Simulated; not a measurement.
## ZnSb: structures and pressure

The calculation used DFT r2SCAN, scalar-relativistic, plane waves, PAW. All cells share a 500 eV cutoff and Γ-centred k meshes spaced at most 0.3 Å⁻¹ (0.19 for metals, 2π included).

All energies are static (0 K, no zero-point motion). Larger cells and other orderings weren't all tried, so the list isn't exhaustive. The k mesh leaves about 4 meV/atom of noise in metals. Spin–orbit coupling is left out.  Against the elements the lowest lies at -0.07 eV/atom.

3 of the 3 relaxed structures, chosen for unlike contacts. Contacts of a pair count up to 1.25 times its shortest distance.

| cell | type or group | contacts | shortest Zn–Sb (Å) | V (Å³/atom) | gap on mesh (eV) | ΔE (meV/atom) |
| --- | --- | --- | --- | --- | --- | --- |
| A | Pbca | Zn: 1 Zn + 4 Sb; Sb: 4 Zn + 1 Sb | 2.66 | 24.46 | 0.50 | 0 |
| B | caesium chloride | Zn: 8 Sb; Sb: 8 Zn + 6 Sb | 3.04 | 21.54 | 0.00 | 413 |
| C | rock salt | Zn: 6 Sb; Sb: 6 Zn | 2.81 | 22.17 | 0.00 | 188 |

Q: With H = E + PV at fixed volumes, which structure takes over first under pressure?

A: Enthalpies over A in meV/atom, with 1 GPa Å³ = 6.24 meV:

```
P (GPa)     C    B
      0   188  413
      7    88  286
     21  -112   31
```

C (rock salt) crosses zero first, at 188 / (6.24 × 2.29) = 13 GPa. This holds only while the pressure stays small beside the bulk moduli; compression, and phases that weren't computed, would shift it.

Run times: 7 of the runs behind this (inputs of 2 to 16 atoms) needed 21 s to 5.3 min of wall time each (median 76 s), on 1 to 4 threads of Intel Xeon 6975P-C (Granite Rapids) or Intel Xeon Platinum 8488C (Sapphire Rapids), where recorded. Launch command of the longest: `dft run input.yaml --threads 4 --pin off --max-ram 8192MiB --backend cpu --events-out ev --progress --plain --runs-dir out`. Some hosts were shared with other jobs. The program was a development build.
